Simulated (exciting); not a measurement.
# Ti3In (Fm-3m) in exciting: reference runs

Aim: a first look at Ti3In with PBEsol, on the cell as given.

Program: exciting sodium. These are calculated values, not measurements. Logs are shortened: lines on timing, memory, paths and dates and some standing lists are left out, and cuts for length are marked.

### 1 The crystal as given

Symmetry: Fm-3m, No. 225, cubic system. Conventional cell: a = 6.642 Å, b = 6.642 Å, c = 6.642 Å, α = 90.00°, β = 90.00°, γ = 90.00°. In (site symmetry m-3m) is surrounded by 8 Ti at 2.88 Å. Ti (site symmetry -43m) is surrounded by 4 In at 2.88 Å and 4 Ti at 2.88 Å. Ti (site symmetry m-3m) is surrounded by 8 Ti at 2.88 Å.

The cell comes from a database or a generator and needn't be the stable form of this composition.

### 2 Single point, PBEsol

The input, input.xml:

```xml
<input>
  <title>Ti3In</title>
  <structure speciespath="./" tshift="false">
    <crystal scale="1">
      <basevect>0.000000000000 6.275890063997 6.275890063997</basevect>
      <basevect>6.275890063997 0.000000000000 6.275890063997</basevect>
      <basevect>6.275890063997 6.275890063997 0.000000000000</basevect>
    </crystal>
    <species speciesfile="In.xml" rmt="2.3">
      <atom coord="0.500000000000 0.500000000000 0.500000000000"/>
    </species>
    <species speciesfile="Ti.xml" rmt="2">
      <atom coord="0.250000000000 0.250000000000 0.250000000000"/>
      <atom coord="0.000000000000 0.000000000000 0.000000000000"/>
      <atom coord="0.750000000000 0.750000000000 0.750000000000"/>
    </species>
  </structure>
  <groundstate do="fromscratch" ngridk="7 7 7" rgkmax="9" gmaxvr="14" lmaxapw="10" lmaxmat="10" lmaxvr="8" xctype="GGA_PBE_SOL" stype="Fermi Dirac" swidth="0.00183747" nempty="26" ValenceRelativity="iora*" epsengy="1e-05" epspot="1e-05" maxscl="60" tforce="true" outputlevel="normal"/>
</input>
```

Potentials or basis: all-electron LAPW+lo, shipped species files, valence relativity iora*.

The run is started by

```sh
$ OMP_NUM_THREADS=1 exciting_smp
```

INFO.OUT:

```text
================================================================================
EXCITING SODIUM started
[... 10 lines left out ...]

 Lattice vectors (cartesian) :
      0.0000000000      6.2758900640      6.2758900640
      6.2758900640      0.0000000000      6.2758900640
      6.2758900640      6.2758900640      0.0000000000

 Reciprocal lattice vectors (cartesian) :
     -0.5005812118      0.5005812118      0.5005812118
      0.5005812118     -0.5005812118      0.5005812118
      0.5005812118      0.5005812118     -0.5005812118

 Unit cell volume                           :     494.3744045353
 Brillouin zone volume                      :       0.5017456631

 Species :    1 (In)
     parameters loaded from                 :    In.xml
     name                                   :    indium
     nuclear charge                         :     -49.00000000
     electronic charge                      :      49.00000000
     atomic mass                            :  209300.41010000
     muffin-tin radius                      :       2.30000000
     # of radial points in muffin-tin       :     400

     atomic positions (lattice) :
       1 :   0.50000000  0.50000000  0.50000000

 Species :    2 (Ti)
     parameters loaded from                 :    Ti.xml
     name                                   :    titanium
     nuclear charge                         :     -22.00000000
     electronic charge                      :      22.00000000
     atomic mass                            :   87256.20311000
     muffin-tin radius                      :       2.00000000
     # of radial points in muffin-tin       :     350

     atomic positions (lattice) :
       1 :   0.25000000  0.25000000  0.25000000
       2 :   0.00000000  0.00000000  0.00000000
       3 :   0.75000000  0.75000000  0.75000000

 Total number of atoms per unit cell        :       4

 Spin treatment                             :    spin-unpolarised

 Number of Bravais lattice symmetries       :      48
 Number of crystal symmetries               :      48

 k-point grid                               :       7    7    7
 Total number of k-points                   :      20
 k-point set is reduced with crystal symmetries

 R^MT_min * |G+k|_max (rgkmax)              :       9.00000000
 Species with R^MT_min                      :       2 (Ti)
 Maximum |G+k| for APW functions            :       4.50000000
 Maximum |G| for potential and density      :      14.00000000

 G-vector grid sizes                        :      40    40    40
 Total number of G-vectors                  :   22995

 Maximum angular momentum used for
     APW functions                          :      10
     computing H and O matrix elements      :      10
     potential and density                  :       8
     inner part of muffin-tin               :       2

 Total nuclear charge                       :    -115.00000000
 Total electronic charge                    :     115.00000000
 Total core charge                          :      60.00000000
 Total valence charge                       :      55.00000000

 Number of empty states                     :      26
 Total number of valence states             :      54

 Maximum Hamiltonian size                   :     825
 Maximum number of plane-waves              :     769
 Total number of local-orbitals             :      56

 Exchange-correlation type                  :      22
     PBEsol, Phys. Rev. Lett. 100, 136406 (2008)
     Generalised gradient approximation (GGA)

 Smearing scheme                            :    Fermi-Dirac
 Smearing width                             :       0.00183747

 Using multisecant Broyden potential mixing
[... 6 lines left out ...]
* Groundstate module started                                                   *
********************************************************************************
 Output level for this task is set to normal

++++++++++++++++++++++++++++++++++++++++++++++++++++++++++++++++++++++++++++++++
[... 5 lines left out ...]
+ SCF iteration number :    1                                                  +
++++++++++++++++++++++++++++++++++++++++++++++++++++++++++++++++++++++++++++++++
 Total energy                               :     -8424.95224396
 _______________________________________________________________
 Fermi energy                               :         0.33016145
 Kinetic energy                             :      8768.06695346
 Coulomb energy                             :    -16912.46158438
 Exchange energy                            :      -274.28384039
 Correlation energy                         :        -6.27377266

 DOS at Fermi energy (states/Ha/cell)       :       199.45596381

 Electron charges :
     core                                   :        60.00000000
     core leakage                           :         0.00074132
     valence                                :        55.00000000
     interstitial                           :        10.04927664
     charge in muffin-tin spheres :
                  atom     1    In          :        46.66659211
                  atom     2    Ti          :        19.29741363
                  atom     3    Ti          :        19.68930398
                  atom     4    Ti          :        19.29741363
     total charge in muffin-tins            :       104.95072336
     total charge                           :       115.00000000

++++++++++++++++++++++++++++++++++++++++++++++++++++++++++++++++++++++++++++++++
+ SCF iteration number :    2                                                  +
++++++++++++++++++++++++++++++++++++++++++++++++++++++++++++++++++++++++++++++++
 Total energy                               :     -8434.98281465
 _______________________________________________________________
 Fermi energy                               :         0.33088105
 Kinetic energy                             :      8762.24937056
 Coulomb energy                             :    -16916.37657962
 Exchange energy                            :      -274.57942699
 Correlation energy                         :        -6.27617860

 DOS at Fermi energy (states/Ha/cell)       :       231.72540974

 Electron charges :
     core                                   :        60.00000000
     core leakage                           :         0.00071733
     valence                                :        55.00000000
     interstitial                           :         9.82043520
     charge in muffin-tin spheres :
                  atom     1    In          :        46.74357396
                  atom     2    Ti          :        19.69096615
                  atom     3    Ti          :        19.05405854
                  atom     4    Ti          :        19.69096615
     total charge in muffin-tins            :       105.17956480
     total charge                           :       115.00000000
[... 502 lines left out ...]
++++++++++++++++++++++++++++++++++++++++++++++++++++++++++++++++++++++++++++++++
+ SCF iteration number :   19                                                  +
++++++++++++++++++++++++++++++++++++++++++++++++++++++++++++++++++++++++++++++++
 Total energy                               :     -8439.21799165
 _______________________________________________________________
 Fermi energy                               :         0.32908684
 Kinetic energy                             :      8759.78645273
 Coulomb energy                             :    -16917.99612963
 Exchange energy                            :      -274.73123312
 Correlation energy                         :        -6.27708162

 DOS at Fermi energy (states/Ha/cell)       :       235.00280735

 Electron charges :
     core                                   :        60.00000000
     core leakage                           :         0.00070368
     valence                                :        55.00000000
     interstitial                           :         9.67238652
     charge in muffin-tin spheres :
                  atom     1    In          :        46.79887794
                  atom     2    Ti          :        19.49689125
                  atom     3    Ti          :        19.53495303
                  atom     4    Ti          :        19.49689125
     total charge in muffin-tins            :       105.32761348
     total charge                           :       115.00000000

 RMS change in effective potential (target) :  0.564943E-08  ( 0.100000E-04)
 Absolute change in total energy   (target) :  0.107036E-05  ( 0.100000E-04)
 Charge distance                   (target) :  0.320254E-08  ( 0.100000E-04)
 Abs. change in max-nonIBS-force   (target) :   0.00000      ( 0.500000E-04)

++++++++++++++++++++++++++++++++++++++++++++++++++++++++++++++++++++++++++++++++
| Convergency criteria checked for the last 2 iterations                       +
| Convergence targets achieved. Performing final SCF iteration                 +
++++++++++++++++++++++++++++++++++++++++++++++++++++++++++++++++++++++++++++++++
 Total energy                               :     -8439.21799164
 _______________________________________________________________
 Fermi energy                               :         0.32908684
 Kinetic energy                             :      8759.78645333
 Coulomb energy                             :    -16917.99613017
 Exchange energy                            :      -274.73123318
 Correlation energy                         :        -6.27708162

 DOS at Fermi energy (states/Ha/cell)       :       235.00282160

 Electron charges :
     core                                   :        60.00000000
     core leakage                           :         0.00070368
     valence                                :        55.00000000
     interstitial                           :         9.67238647
     charge in muffin-tin spheres :
                  atom     1    In          :        46.79887792
                  atom     2    Ti          :        19.49689126
                  atom     3    Ti          :        19.53495309
                  atom     4    Ti          :        19.49689126
     total charge in muffin-tins            :       105.32761353
     total charge                           :       115.00000000

++++++++++++++++++++++++++++++++++++++++++++++++++++++++++++++++++++++++++++++++
+ Self-consistent loop stopped                                                 +
++++++++++++++++++++++++++++++++++++++++++++++++++++++++++++++++++++++++++++++++
 STATE.OUT is written

--------------------------------------------------------------------------------
- Writing atomic positions and forces                                          -
--------------------------------------------------------------------------------

 Atomic positions (lattice) :
 atom     1  In  :     0.50000000    0.50000000    0.50000000
 atom     2  Ti  :     0.25000000    0.25000000    0.25000000
 atom     3  Ti  :     0.00000000    0.00000000    0.00000000
 atom     4  Ti  :     0.75000000    0.75000000    0.75000000

 Total atomic forces including IBS (cartesian) :
 atom     1  In  :    -0.00000000    0.00000000   -0.00000000
 atom     2  Ti  :    -0.00000000    0.00000000    0.00000000
 atom     3  Ti  :     0.00000000    0.00000000   -0.00000000
 atom     4  Ti  :    -0.00000000   -0.00000000   -0.00000000

 Atomic force components including IBS (cartesian) :
 atom     1  In  :    -0.00000000    0.00000000    0.00000000   HF force
                 :    -0.00000000   -0.00000000    0.00000000   core correction
                 :     0.00000000   -0.00000000    0.00000000   IBS correction
 atom     2  Ti  :     0.00000000   -0.00000000   -0.00000000   HF force
                 :     0.00000000   -0.00000000   -0.00000000   core correction
                 :     0.00000000    0.00000000   -0.00000000   IBS correction
 atom     3  Ti  :     0.00000000    0.00000000    0.00000000   HF force
                 :     0.00000000    0.00000000   -0.00000000   core correction
                 :     0.00000000   -0.00000000    0.00000000   IBS correction
 atom     4  Ti  :    -0.00000000   -0.00000000    0.00000000   HF force
                 :    -0.00000000    0.00000000    0.00000000   core correction
                 :    -0.00000000    0.00000000    0.00000000   IBS correction

********************************************************************************
* Groundstate module stopped                                                   *
********************************************************************************

--------------------------------------------------------------------------------
- CAUTION! Warnings have been written in file WARNING.OUT !                    -
--------------------------------------------------------------------------------
================================================================================
| EXCITING SODIUM stopped                                                      =
================================================================================
```

It took 6.2 min on 1 thread of AMD EPYC 7R13 (Zen 3), shared host; peak memory 0.21 GiB.

Results:

```
Free energy                                       : -229642.8890 eV
Band gap on the k mesh                            : none (metal or under the smearing width)
All electrons inside the program's atomic spheres : In 46.80; Ti 19.50, 19.53 (radii In 2.3, Ti 2.0 bohr)
```

Levels at points of the mesh, in eV from the Fermi level:
| k point | band 24 | band 25 | band 26 | band 27 | band 28 | band 29 | band 30 | band 31 |
| --- | --- | --- | --- | --- | --- | --- | --- | --- |
| (0.00, 0.00, 0.00) | -1.70 | -1.26 | -1.26 | 0.03 | 0.03 | 0.03 | 2.25 | 2.25 |

Caveat: the log's total energy holds no entropy term; the free energy is that total less TS from the occupations.
